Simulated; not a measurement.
## BCl₃ on several surfaces: where does it stick?

Plane-wave DFT, PBE+D3(BJ), scalar-relativistic PAW potentials, cutoff 420 eV, no spin-orbit coupling; no spin polarisation. One BCl₃ on the relaxed slab of each surface, relaxed from 2 to 3 starts; the lowest end is kept. E_ads counts from the clean slab and the free molecule, negative is bound, no zero-point or thermal terms.

```tsv
surface	area per molecule (Å²)	slab thickness (Å)
Ti (P6_3/mmc)(001), top plane Ti	29	6.9
MoS₂ (R3m)(001), top plane S	34	3.1
Al (Fm-3m)(100), top plane Al	32	6.0
```

Q: Order the surfaces by binding, and say what becomes of the molecule.

A:
```csv
surface,E_ads (eV),ends as,lowest atom over the slab (Å)
"Ti (P6_3/mmc)(001), top plane Ti",-4.82,BCl + Cl + Cl,1.27
"MoS₂ (R3m)(001), top plane S",-0.54,one piece,3.32
"Al (Fm-3m)(100), top plane Al",-0.34,one piece,3.60
```

Q: What does that mean for selective growth or etching at 500 K?

A: Where it stays in one piece the residence time is τ = 10⁻¹³ s × exp(−E_ads/k_BT): MoS₂ (R3m)(001), top plane S 10^-8 s, Al (Fm-3m)(100), top plane Al 10^-10 s. Where it came apart without a barrier in the relaxation, the energy is that of a reaction, and the way back is recombination. The spread of 4.48 eV between the strongest and the weakest surface is 104 k_BT, which favours Ti (P6_3/mmc)(001), top plane Ti. Selectivity in a process also hangs on barriers, coverage, defects and the groups that really cover the surface; few starts were tried, so lower ends can exist.

Spin was left out for Al (Fm-3m)(100), top plane Al, where a magnetic state may lie lower. Slabs are thin, meshes coarse (errors of a tenth or two of an eV), and their faces ideal or simply closed, not reconstructed as in a reactor.

Cost: about 260 core-minutes for the runs cited, on Intel Xeon Platinum 8259CL (Skylake/Cascade Lake), Arm Neoverse V1, Intel Xeon 6975P-C (Granite Rapids) (shared hosts).